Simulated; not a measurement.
Theory: DFT PBE, scalar-relativistic, plane waves, PAW. Settings: cutoff 420 eV, Γ-centred meshes no coarser than 0.19 Å⁻¹ for metals and 0.3 Å⁻¹ for insulators (2π included), Gaussian smearing.

Temperature and zero-point effects are left out. Larger cells and other orderings weren't all tried, so the list isn't exhaustive. For metals, differences of a few meV/atom aren't resolved. No run is spin-polarised.

23 distinct structures were compared, and only named types are asked about.

Which is lower for Cu, the omega or the hcp structure, and by how much?

The hcp structure, by 69 meV/atom. It takes 12.0 Å³/atom against 12.2.

Which is lower for Cu, the beta-tungsten (A15) or the samarium (9R) structure, and by how much?

The samarium (9R) structure, by 96 meV/atom. It takes 12.0 Å³/atom against 12.3.

Which is lower for Cu, the omega or the fcc structure, and by how much?

The fcc structure, by 78 meV/atom. It takes 12.0 Å³/atom against 12.2.

Timing: 56 of the runs behind this (PBE cell relaxation) took 1.5 s to 12 min of wall time each (median 33 s), on 1 to 8 threads of various AMD EPYC, Arm Neoverse and Intel Xeon processors (where recorded). Some hosts were shared with other jobs. The program was a development build.
